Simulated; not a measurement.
## Eu on a Zr site in ZrO2

All numbers are calculated (PBE+U (Eu 6 eV), collinear spin, no spin-orbit coupling; PAW set soft_2, 420 eV, k-mesh 2×2×2 shifted by half a step), not measured. The host itself was relaxed with PBE.

The relaxed host crystal (Kohn–Sham gap 3.65 eV over the whole zone):

```
Zr O
1.0
     5.18957    0.00000   -0.01199
     0.00000    5.24208    0.00000
    -0.89213    0.00000    5.30374
Zr O
4 8
Cartesian
  3.0537 5.0125 4.1811
  3.4998 2.8506 1.5292
  0.7977 2.3915 3.7625
  1.2437 0.2296 1.1107
  -0.4211 0.9103 4.5074
  0.0250 1.7108 1.8555
  2.8273 1.3459 0.1232
  1.9162 3.9670 2.5167
  2.3813 1.2751 2.7751
  1.4701 3.8962 5.1686
  4.2724 3.5313 3.4362
  4.7185 4.3318 0.7843
```

Supercell of 24 atoms, rows of the matrix [[-1,0,-1],[1,1,0],[1,-1,0]] times the cell vectors; Eu on a Zr site at (0.724, 0.956, 0.790) in fractions of the cell above. Atoms are relaxed at the host's cell; charged cells sit in a uniform background. The cell loses 1 of its 8 Zr, so this is a heavily doped crystal.

Distances from the Eu atom (Å), by shell of the perfect crystal:

```csv
shell,perfect crystal,charge 0,charge -1,charge -2
2 O,2.07 (2.06 to 2.08),2.22,2.21,2.30
3 O,2.17,2.32 (2.28 to 2.34),2.31 (2.28 to 2.35),2.41 (2.34 to 2.46)
2 O,2.28 (2.27 to 2.30),2.37 (2.35 to 2.38),2.37 (2.36 to 2.38),2.43 (2.42 to 2.44)
```

```json
{"charge": "0", "moment of the cell (μB)": "5.50", "moment on Eu (μB)": "5.81", "4f electrons on Eu": "6.2", "gap of the cell on the mesh (eV)": "0.00", "carriers": "in a band of the host or near its edge"}
{"charge": "-1", "moment of the cell (μB)": "6.00", "moment on Eu (μB)": "5.81", "4f electrons on Eu": "6.2", "gap of the cell on the mesh (eV)": "2.27", "carriers": "none in the bands"}
{"charge": "-2", "moment of the cell (μB)": "7.00", "moment on Eu (μB)": "6.58", "4f electrons on Eu": "7.0", "gap of the cell on the mesh (eV)": "1.64", "carriers": "none in the bands"}
```

On this mesh the host's own supercell has a gap of 3.85 eV.

**Question.** What do these numbers say about the valence and the carriers?

**Answer.** The moment on Eu matches Eu3+ (4f6) at charge -1. At charge 0 the moment on Eu stays as at -1, so the hole isn't in its 4f shell. At charge 0 a carrier lies in a band of the host or at its edge (levels aligned by the semicore states), so it isn't shown to be bound to the defect (semilocal functionals spread carriers too far and can miss a bound one), and no level is taken from that state.

No formation energy is given, since the elements' reference energies were found without the U used here.

Relaxed cell at charge -1:

```
ZrO2 Eu_Zr charge -1
1.0
    -4.2974    0.0000   -5.2918
     5.1896    5.2421   -0.0120
     5.1896   -5.2421   -0.0120
Eu Zr O
1 7 16
Direct
  0.2098 0.4505 0.4821
  0.2109 0.9459 0.9880
  0.7114 0.4885 0.9446
  0.7080 0.9893 0.4430
  0.2885 0.0175 0.5562
  0.2964 0.5127 0.0539
  0.7883 0.0525 0.0082
  0.7930 0.5604 0.5149
  0.1468 0.7110 0.5366
  0.1602 0.1955 0.0374
  0.6480 0.0178 0.6938
  0.6632 0.5219 0.1977
  0.9713 0.3871 0.1163
  0.9798 0.9067 0.6478
  0.5347 0.3624 0.6135
  0.5195 0.8665 0.1025
  0.4780 0.1358 0.8936
  0.4974 0.6450 0.3847
  0.0066 0.0871 0.3545
  0.0286 0.6132 0.8655
  0.3541 0.4693 0.8198
  0.3365 0.9623 0.3029
  0.8421 0.8026 0.9676
  0.8269 0.2987 0.4749
```

Caveats: open f or d shells may hold a state above the lowest; at charge 0: bands were filled unevenly over the k points at some point of the run; semilocal functionals make gaps too small, which shifts levels too; small supercell, so energies and levels can be off by tenths of an eV; only one start was made, so other minima are possible.

Timing: 7 of the runs behind this needed 1.3 to 94 s of wall time each (median 52 s), on 8 threads of Arm Neoverse V2. Among them: PBE single point (24 atoms), 1.3 s; PBE cell relaxation (12 atoms), 24 s; PBE+U relaxation (3 runs, 24 atoms), 52 to 82 s each; PBE phonon run, 94 s. Launch command: `dft run input.yaml --threads 8 --pin off --max-ram 16384MiB --backend cpu --events-out ev --progress --plain --runs-dir out`. Each time covers all that its run computed. The machines were shared, so the times are rough. The program was a development build.
